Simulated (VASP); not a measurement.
# MoSe2 (P6_3/mmc) in VASP: further runs

Aim: see how the results for MoSe2 move with the level of theory and the settings. Levels: PBE+U, PBE-based screened hybrid with 30 % exact exchange, PBE-based screened hybrid with 35 % exact exchange. Tasks: single point.

Program: VASP 6.6.1. These are calculated values, not measurements. Logs are shortened: lines on timing, memory, paths and dates and some standing lists are left out, and cuts for length are marked.

## Step 1: The cell of the first run

Symmetry: P6_3/mmc, No. 194, hexagonal system. The conventional cell has a = 3.288 Å, b = 3.288 Å, c = 12.900 Å, α = 90.00°, β = 90.00°, γ = 120.00°. Within 3.3 Å of Mo (site symmetry -6m2) lie 6 Se at 2.53 Å and 6 Mo at 3.29 Å. Se (site symmetry 3m) has 3 Mo at 2.53 Å and 7 Se at 3.29 to 3.35 Å within 3.4 Å.

## Step 2: Single point, PBE+U

Input file INCAR:

```
PREC     = Accurate       # precision mode
ENCUT    = 500            # plane-wave cutoff, eV
EDIFF    = 1E-6           # SCF threshold, eV
ISMEAR   = 0              # smearing method
SIGMA    = 0.01           # smearing width, eV
LREAL    = False          # projectors in reciprocal space
LASPH    = True           # aspherical terms in the spheres
NELM     = 200            # most SCF steps
ALGO     = Normal         # electronic algorithm
ISIF     = 2              # what is computed and relaxed
LWAVE    = False          # write WAVECAR
LCHARG   = False          # write CHGCAR
LMAXMIX  = 4              # l up to which the mixer works
LDAU     = True           # DFT+U
LDAUTYPE = 2            
LDAUL    = 2 -1           # shell
LDAUU    = 4 0            # U, eV
LDAUJ    = 0 0          
LDAUPRINT= 1            
GGA      = PE             # functional
NBANDS   = 35             # bands
GGA_COMPAT= False        
LUSENCCL = False
```

Input file KPOINTS:

```
regular mesh
0
Gamma
  6 6 2
```

Input file POSCAR:

```
MoSe2
1.0
    3.2880000000      0.0000000000      0.0000000000
   -1.6440000000      2.8474915276      0.0000000000
    0.0000000000      0.0000000000     12.9000000000
Mo Se
2 4
Direct
    0.3333333333      0.6666666667      0.2500000000
    0.6666666667      0.3333333333      0.7500000000
    0.3333333333      0.6666666667      0.6203468504
    0.6666666667      0.3333333333      0.1203468504
    0.3333333333      0.6666666667      0.8796531496
    0.6666666667      0.3333333333      0.3796531496
```

Potentials or basis: VASP PAW PBE potentials, release 64 (Mo_sv, Se).

Started as:

```sh
> cat potpaw_PBE.64/Mo_sv/POTCAR potpaw_PBE.64/Se/POTCAR > POTCAR
> mpirun -np 1 vasp_std > vasp.out
```

OUTCAR:

```text
PREC = Accurate
   ENCUT = 500
   EDIFF = 1E-6
   ISMEAR = 0
   LREAL = False
   LASPH = True
   NELM = 200
   ISIF = 2
   GGA = PE

 ion  position               nearest neighbor table
   1  0.333  0.667  0.250-   4 2.53   6 2.53   4 2.53   6 2.53   4 2.53   6 2.53
   2  0.667  0.333  0.750-   3 2.53   5 2.53   3 2.53   5 2.53   3 2.53   5 2.53
   3  0.333  0.667  0.620-   2 2.53   2 2.53   2 2.53
   4  0.667  0.333  0.120-   1 2.53   1 2.53   1 2.53
   5  0.333  0.667  0.880-   2 2.53   2 2.53   2 2.53
   6  0.667  0.333  0.380-   1 2.53   1 2.53   1 2.53

  LATTYP: Found a hexagonal cell.
 ALAT       =     3.2880000000
 C/A-ratio  =     3.9233576642

  Lattice vectors:

 A1 = (   3.2880000000,   0.0000000000,   0.0000000000)
 A2 = (  -1.6440000000,   2.8474915276,   0.0000000000)
 A3 = (   0.0000000000,   0.0000000000,  12.9000000000)

Analysis of symmetry for initial positions (statically):
=====================================================================
 Subroutine PRICEL returns:
 Original cell was already a primitive cell.

 Routine SETGRP: Setting up the symmetry group for a
 hexagonal supercell.

 Subroutine GETGRP returns: Found 24 space group operations
 (whereof 12 operations were pure point group operations)
 out of a pool of 24 trial point group operations.

The static configuration has the point symmetry D_3d.
 The point group associated with its full space group is D_6h.

Analysis of symmetry for dynamics (positions and initial velocities):
=====================================================================
 Subroutine PRICEL returns:
 Original cell was already a primitive cell.

 Routine SETGRP: Setting up the symmetry group for a
 hexagonal supercell.

 Subroutine GETGRP returns: Found 24 space group operations
 (whereof 12 operations were pure point group operations)
 out of a pool of 24 trial point group operations.

The dynamic configuration has the point symmetry D_3d.
 The point group associated with its full space group is D_6h.

 Subroutine INISYM returns: Found 24 space group operations
 (whereof 12 operations are pure point group operations),
 and found     1 'primitive' translations

----------------------------------------------------------------------------------------

                                     Primitive cell

  volume of cell :     120.7769

  direct lattice vectors                    reciprocal lattice vectors
     3.288000000  0.000000000  0.000000000     0.304136253  0.175593148 -0.000000000
    -1.644000000  2.847491528  0.000000000     0.000000000  0.351186295  0.000000000
     0.000000000  0.000000000 12.900000000     0.000000000 -0.000000000  0.077519380

  length of vectors
     3.288000000  3.288000000 12.900000000     0.351186295  0.351186295  0.077519380

  position of ions in fractional coordinates (direct lattice)
     0.333333333  0.666666667  0.250000000
     0.666666667  0.333333333  0.750000000
     0.333333333  0.666666667  0.620346850
     0.666666667  0.333333333  0.120346850
     0.333333333  0.666666667  0.879653150
     0.666666667  0.333333333  0.379653150

  ion indices of the primitive-cell ions
   primitive index   ion index
                 1           1
                 2           2
                 3           3
                 4           4
                 5           5
                 6           6

----------------------------------------------------------------------------------------

 KPOINTS: regular mesh

Automatic generation of k-mesh.
 Grid dimensions read from file:
 generate k-points for:    6    6    2

 Generating k-lattice:

  Cartesian coordinates                     Fractional coordinates (reciprocal lattice)
     0.050689376  0.029265525 -0.000000000     0.166666667 -0.000000000  0.000000000
[... 63 lines left out ...]
   ISMEAR =     0;   SIGMA  =   0.01  broadening in eV -4-tet -1-fermi 0-gaus
   EFERMI_NEDOS =   21; number of points for ismear=-14 and -15
   IALGO  =     38    algorithm
   IMIX   =      4    mixing-type and parameters
     AMIX     =   0.40;   BMIX     =  1.00
     AMIX_MAG =   1.60;   BMIX_MAG =  1.00
  volume/ion in A,a.u.               =      20.13       135.84
  Fermi-wavevector in a.u.,A,eV,Ry     =   1.236179  2.336039 20.791580  1.528138
  Thomas-Fermi vector in A             =   2.370798
   LORBIT       =      0    0 simple, 1 ext, 2 COOP (PROOUT), +10 PAW based schemes
 LDA+U is selected, type is set to LDAUTYPE =  2
   angular momentum for each species LDAUL =     2   -1
   U (eV)           for each species LDAUU =   4.0  0.0
   J (eV)           for each species LDAUJ =   0.0  0.0
   GGA     = PE    functional components
   LHFCALC =     F    Hartree Fock is set to
   AEXX    =    0.0000 exact exchange contribution
   IVDW    =     0    specifies the selected vdW correction
   LEPSILON=     F    determine dielectric tensor
   LRPA    =     F    only Hartree local field effects (RPA)
 non-spin polarized calculation
[... 37 lines left out ...]
  o =  0.4126  v = -0.0000 -0.0000 -0.0000 -0.0000 -0.0000 -0.0000 -0.0000  1.0000 -0.0000 -0.0000      0.0000  0.0000  0.0000  0.0000  0.0000  0.0000  0.0000 -0.0000  0.0000  0.0000
  o =  0.4126  v = -0.0000 -0.0000  1.0000 -0.0000 -0.0000 -0.0000 -0.0000 -0.0000 -0.0000 -0.0000      0.0000  0.0000 -0.0000  0.0000  0.0000  0.0000  0.0000  0.0000  0.0000  0.0000

atom =   2  type =  1  l = 2

 onsite density matrix

spin component  1

  0.3902  0.0000  0.0000  0.0000  0.0000
  0.0000  0.3802 -0.0000  0.0000 -0.0000
  0.0000 -0.0000  0.4126  0.0000 -0.0000
  0.0000  0.0000  0.0000  0.3802  0.0000
  0.0000 -0.0000 -0.0000  0.0000  0.3902

spin component  2

  0.3902  0.0000  0.0000  0.0000  0.0000
  0.0000  0.3802 -0.0000  0.0000 -0.0000
  0.0000 -0.0000  0.4126  0.0000 -0.0000
  0.0000  0.0000  0.0000  0.3802  0.0000
  0.0000 -0.0000 -0.0000  0.0000  0.3902

 occupancies and eigenvectors

  o =  0.3802  v =  0.0000 -1.0000  0.0000  0.0000  0.0000  0.0000  0.0000  0.0000  0.0000  0.0000      0.0000  0.0000  0.0000  0.0000  0.0000  0.0000  0.0000  0.0000  0.0000  0.0000
  o =  0.3802  v =  0.0000  0.0000  0.0000  0.0000  0.0000  0.0000 -1.0000  0.0000  0.0000  0.0000      0.0000  0.0000  0.0000  0.0000  0.0000  0.0000  0.0000  0.0000  0.0000  0.0000
  o =  0.3802  v =  0.0000 -0.0000  0.0000 -1.0000  0.0000  0.0000  0.0000  0.0000  0.0000  0.0000      0.0000  0.0000  0.0000  0.0000  0.0000  0.0000  0.0000  0.0000  0.0000  0.0000
  o =  0.3802  v =  0.0000  0.0000  0.0000  0.0000  0.0000  0.0000 -0.0000  0.0000 -1.0000  0.0000      0.0000  0.0000  0.0000  0.0000  0.0000  0.0000  0.0000  0.0000  0.0000  0.0000
  o =  0.3902  v =  0.0000  0.0000  0.0000  0.0000  0.0000  0.0000 -0.0000 -0.0000  0.0000 -1.0000      0.0000  0.0000  0.0000  0.0000  0.0000  0.0000  0.0000  0.0000  0.0000  0.0000
  o =  0.3902  v =  0.0000 -0.0000 -0.0000  0.0000 -1.0000  0.0000  0.0000  0.0000  0.0000  0.0000      0.0000  0.0000  0.0000  0.0000  0.0000  0.0000  0.0000  0.0000  0.0000  0.0000
  o =  0.3902  v =  1.0000  0.0000  0.0000  0.0000  0.0000  0.0000  0.0000  0.0000  0.0000  0.0000      0.0000  0.0000  0.0000  0.0000  0.0000  0.0000  0.0000  0.0000  0.0000  0.0000
  o =  0.3902  v =  0.0000  0.0000  0.0000  0.0000  0.0000  1.0000  0.0000  0.0000  0.0000  0.0000      0.0000  0.0000  0.0000  0.0000  0.0000  0.0000  0.0000  0.0000  0.0000  0.0000
  o =  0.4126  v = -0.0000 -0.0000 -0.0000 -0.0000 -0.0000 -0.0000  0.0000  1.0000  0.0000 -0.0000      0.0000  0.0000  0.0000  0.0000  0.0000  0.0000  0.0000 -0.0000 -0.0000  0.0000
  o =  0.4126  v = -0.0000  0.0000  1.0000  0.0000 -0.0000 -0.0000 -0.0000 -0.0000 -0.0000 -0.0000      0.0000  0.0000 -0.0000 -0.0000  0.0000  0.0000  0.0000  0.0000  0.0000  0.0000

 number of electron      52.0000003 magnetization

 Free energy of the ion-electron system (eV)
  ---------------------------------------------------
  ext. energy  EPLUGINS =         0.00000000
  ---------------------------------------------------
  free energy    TOTEN  =       -30.30166876 eV

  energy without entropy =      -30.30166876  energy(sigma->0) =      -30.30166876

 E-fermi :   6.6645     XC(G=0): -10.7128

 val. band max:        6.5316216421   @ k =   0.0000   0.0000   0.0000
 cond. band min:       7.3918245487   @ k =   0.1667   0.1667   0.0000
 fundamental gap:      0.8602029066
 Fermi energy:         6.6644986608

 k-point     1 :       0.0000    0.0000    0.0000
  band No.  band energies     occupation
      1     -55.0506      2.00000
      2     -55.0506      2.00000
      3     -29.1878      2.00000
      4     -29.1878      2.00000
      5     -29.0168      2.00000
      6     -29.0168      2.00000
[... 521 lines left out ...]
     34      10.5136      0.00000
     35      12.7545      0.00000

------------------------ aborting loop because EDIFF is reached ----------------------------------------

  FORCE on cell =-STRESS in cart. coord.  units (eV):
  Direction    XX          YY          ZZ          XY          YZ          ZX
  --------------------------------------------------------------------------------------
  -------------------------------------------------------------------------------------
  Total        3.7429217      3.7429217      4.1750045      0.0000000      0.0000000      0.0000000
  in kB       49.6520707     49.6520707     55.3839045      0.0000000      0.0000000      0.0000000
  external PRESSURE =      51.5626820 kB  Pullay stress =       0.0000000 kB

 VOLUME and BASIS-vectors are now :
 -----------------------------------------------------------------------------
  energy-cutoff  :      500.00
  volume of cell :      120.78
      direct lattice vectors                 reciprocal lattice vectors
     3.288000000  0.000000000  0.000000000     0.304136253  0.175593148 -0.000000000
    -1.644000000  2.847491528  0.000000000     0.000000000  0.351186295  0.000000000
     0.000000000  0.000000000 12.900000000     0.000000000 -0.000000000  0.077519380

 POSITION                                       TOTAL-FORCE (eV/Angst)
 -----------------------------------------------------------------------------------
     -0.00000      1.89833      3.22500        -0.000000      0.000000      0.000000
      1.64400      0.94916      9.67500         0.000000     -0.000000      0.000000
     -0.00000      1.89833      8.00247         0.000000     -0.000000     -0.286651
      1.64400      0.94916      1.55247         0.000000     -0.000000     -0.286651
     -0.00000      1.89833     11.34753         0.000000      0.000000      0.286651
      1.64400      0.94916      4.89753         0.000000     -0.000000      0.286651
 -----------------------------------------------------------------------------------
    total drift:                               -0.000000      0.000000     -0.000000

  FREE ENERGIE OF THE ION-ELECTRON SYSTEM (eV)
  ---------------------------------------------------
  free  energy   TOTEN  =       -30.3016687607 eV

  energy  without entropy=      -30.3016687607  energy(sigma->0) =      -30.30166876
```

It took 19 s on 1 × NVIDIA H100 80GB with 1 thread of AMD EPYC 7R13 (Zen 3), shared host; peak memory 1.2 GiB.

What came out:

| Quantity | Value |
| --- | --- |
| Free energy | -30.3017 eV |
| Pressure | 5.2 GPa |
| Largest force | 0.287 eV/Å |
| Band gap on the k mesh | 0.86 eV (least direct gap 1.38 eV) |

Forces in eV/Å, atoms in the order of the input:
```
Mo   0.000  0.000  0.000
Mo   0.000  0.000  0.000
Se   0.000  0.000 -0.287
Se   0.000  0.000 -0.287
Se   0.000  0.000  0.287
Se   0.000  0.000  0.287
```

Eigenvalues of the final occupation matrices:
```csv
site,spin,trace,eigenvalues
site 1 d,1,1.95,0.38 0.38 0.39 0.39 0.41
site 1 d,2,1.95,0.38 0.38 0.39 0.39 0.41
site 2 d,1,1.95,0.38 0.38 0.39 0.39 0.41
site 2 d,2,1.95,0.38 0.38 0.39 0.39 0.41
```

Caveat: the cell stands under pressure; this functional lacks dispersion, which binds the layers, so the pressure and a relaxed spacing across them are unreliable.

## Step 3: Single point, PBE-based screened hybrid with 30 % exact exchange

POSCAR is that of step 2.

Input file INCAR.step1:

```
SYSTEM = MoSe2
ALGO     = Normal         ! electronic algorithm
EDIFF    = 1E-5           ! SCF threshold, eV
ENCUT    = 400            ! plane-wave cutoff, eV
GGA      = PE             ! functional
GGA_COMPAT= .False.      
ISIF     = 2              ! what is computed and relaxed
ISMEAR   = 0              ! smearing method
LASPH    = .True.         ! aspherical terms in the spheres
LCHARG   = .False.        ! write CHGCAR
LREAL    = .False.        ! projectors in reciprocal space
LUSENCCL = .False.      
LWAVE    = .True.         ! write WAVECAR
NBANDS   = 35             ! bands
NELM     = 120            ! most SCF steps
PREC     = Accurate       ! precision mode
SIGMA    = 0.01           ! smearing width, eV
```

Input file INCAR.step2:

```
SYSTEM = MoSe2
AEXX     = 0.3            ! exact-exchange fraction
ALGO     = Normal         ! electronic algorithm
EDIFF    = 1E-6           ! SCF threshold, eV
ENCUT    = 400            ! plane-wave cutoff, eV
GGA      = PE             ! functional
GGA_COMPAT= .False.      
HFSCREEN = 0.2078         ! screening, 1/A
ISIF     = 2              ! what is computed and relaxed
ISMEAR   = 0              ! smearing method
ISTART   = 1            
LASPH    = .True.         ! aspherical terms in the spheres
LCHARG   = .False.        ! write CHGCAR
LHFCALC  = .True.         ! exact exchange
LREAL    = .False.        ! projectors in reciprocal space
LUSENCCL = .False.      
LWAVE    = .False.        ! write WAVECAR
NBANDS   = 35             ! bands
NELM     = 120            ! most SCF steps
PREC     = Accurate       ! precision mode
PRECFOCK = Normal       
SIGMA    = 0.01           ! smearing width, eV
```

Input file KPOINTS:

```
k-points
0
Gamma
  6 6 2
  0 0 0
```

Potentials or basis: VASP PAW PBE potentials, release 64 (Mo_sv, Se).

Started as:

```sh
> cat potpaw_PBE.64/Mo_sv/POTCAR potpaw_PBE.64/Se/POTCAR > POTCAR
> cp INCAR.step1 INCAR
> mpirun -np 1 vasp_std > vasp.out
> cp INCAR.step2 INCAR
> mpirun -np 1 vasp_std > vasp.out
```

Run time: 8.7 min. Hardware: 1 × NVIDIA H100 80GB with 1 thread of AMD EPYC 7R13 (Zen 3), shared host; peak memory 1.2 GiB.

The run converged. Its results:

```
Free energy            : -49.6219 eV
Pressure               : -2.8 GPa
Largest force          : 0.674 eV/Å
Band gap on the k mesh : 1.44 eV (least direct gap 1.98 eV)
```

Forces in eV/Å, atoms in the order of the input:
```
Mo   0.000  0.000  0.000
Mo   0.000  0.000  0.000
Se   0.000  0.000  0.674
Se   0.000  0.000  0.674
Se   0.000  0.000 -0.674
Se   0.000  0.000 -0.674
```

Stress tensor (GPa, compression positive):
```
-2.49  0.00  0.00
 0.00 -2.49  0.00
 0.00  0.00 -3.37
```

Levels at points of the mesh, in eV from the valence-band top:
```tsv
k point	band 22	band 23	band 24	band 25	band 26	band 27	band 28	band 29	band 30	band 31
(0.00, 0.00, 0.00)	-1.63	-1.63	-1.25	-0.98	0.00	3.28	3.28	3.36	3.36	3.43
(0.50, 0.00, 0.00)	-2.59	-1.38	-1.35	-1.26	-1.06	2.26	2.32	2.56	2.94	3.62
(0.00, 0.00, 0.50)	-1.66	-1.66	-1.66	-0.22	-0.22	3.30	3.30	3.30	3.30	3.58
(0.50, 0.00, 0.50)	-2.75	-1.30	-1.30	-1.21	-1.21	2.29	2.29	2.77	2.77	4.11
```

Caveat: the PAW data sets were made with another functional, which shifts forces and pressure a little.

## Step 4: Single point, PBE-based screened hybrid with 35 % exact exchange

POSCAR is that of step 3.

Input file INCAR.step1:

```
SYSTEM = MoSe2
ALGO = Normal
EDIFF = 1E-5
ENCUT = 400
GGA = PE
GGA_COMPAT = .False.
ISIF = 2
ISMEAR = 0
LASPH = .True.
LCHARG = .False.
LREAL = .False.
LUSENCCL = .False.
LWAVE = .True.
NBANDS = 35
NELM = 120
PREC = Accurate
SIGMA = 0.01
```

Input file INCAR.step2:

```
SYSTEM = MoSe2
AEXX = 0.35
ALGO = Normal
EDIFF = 1E-6
ENCUT = 400
GGA = PE
GGA_COMPAT = .False.
HFSCREEN = 0.2078
ISIF = 2
ISMEAR = 0
ISTART = 1
LASPH = .True.
LCHARG = .False.
LHFCALC = .True.
LREAL = .False.
LUSENCCL = .False.
LWAVE = .False.
NBANDS = 35
NELM = 120
PREC = Accurate
PRECFOCK = Normal
SIGMA = 0.01
```

KPOINTS is that of step 3.

Started as:

```sh
> cat potpaw_PBE.64/Mo_sv/POTCAR potpaw_PBE.64/Se/POTCAR > POTCAR
> cp INCAR.step1 INCAR
> mpirun -np 1 vasp_std > vasp.out
> cp INCAR.step2 INCAR
> mpirun -np 1 vasp_std > vasp.out
```

Wall time 9.5 min (1 × NVIDIA H100 80GB with 1 thread of AMD EPYC 7R13 (Zen 3), shared host); peak memory 1.2 GiB.

The run converged. Its results:

```yaml
Free_energy: -51.2956 eV
Pressure: -3.7 GPa
Largest_force: 0.792 eV/Å
Band_gap_on_the_k_mesh: 1.56 eV (least direct gap 2.06 eV)
```

Forces on the atoms (eV/Å):
```
Mo   0.000  0.000  0.000
Mo   0.000  0.000  0.000
Se   0.000  0.000  0.792
Se   0.000  0.000  0.792
Se   0.000  0.000 -0.792
Se   0.000  0.000 -0.792
```

Stress tensor (GPa, compression positive):
```
-3.36  0.00  0.00
 0.00 -3.36  0.00
 0.00  0.00 -4.45
```

Levels at points of the mesh, in eV from the valence-band top:
```tsv
k point	band 22	band 23	band 24	band 25	band 26	band 27	band 28	band 29	band 30	band 31
(0.00, 0.00, 0.00)	-1.66	-1.66	-1.27	-1.01	0.00	3.43	3.43	3.51	3.51	3.57
(0.50, 0.00, 0.00)	-2.65	-1.41	-1.38	-1.29	-1.09	2.39	2.45	2.69	3.08	3.79
(0.00, 0.00, 0.50)	-1.69	-1.69	-1.69	-0.23	-0.23	3.44	3.44	3.44	3.44	3.73
(0.50, 0.00, 0.50)	-2.81	-1.33	-1.33	-1.24	-1.24	2.42	2.42	2.90	2.90	4.27
```

Caveat: the cell stands under tension; the PAW data sets were made with another functional, which shifts forces and pressure a little. A k mesh can miss the band edges.

## Step 5: Overview

```csv
level,U,cutoff (eV),grid for exact exchange (PRECFOCK),share of exact exchange,screening parameter,gap on the mesh (eV),pressure (GPa),largest force (eV/Å)
PBE+U,Mo d U = 4.0 eV,500,-,-,-,0.86,5.2,0.29
PBE-based screened hybrid with 30 % exact exchange,-,400,Normal,0.3,0.2078 1/Å,1.44,-2.8,0.67
PBE-based screened hybrid with 35 % exact exchange,-,400,Normal,0.35,0.2078 1/Å,1.56,-3.7,0.79
```

Alike in all rows: task single point; potentials or basis VASP PAW PBE potentials, release 64 (Mo_sv, Se); no spin polarisation; cell as given; k mesh 6 × 6 × 2; smearing gaussian 0.01 eV.

On the cell as given the gap runs from 0.86 eV (PBE+U) to 1.56 eV (PBE-based screened hybrid with 35 % exact exchange). The pressure there spans -3.7 GPa (PBE-based screened hybrid with 35 % exact exchange) to 5.2 GPa (PBE+U); a positive pressure means that this level wants a larger cell, a negative one a smaller.

Caveats: the PAW data sets were made with another functional, which shifts forces and pressure a little (at least some runs); the cell stands under pressure (at least some runs); this functional lacks dispersion, which binds the layers, so the pressure and a relaxed spacing across them are unreliable (at least some runs); the cell stands under tension (at least some runs).

Total energies depend on the potentials used, so only differences within one code and one set of settings carry meaning.
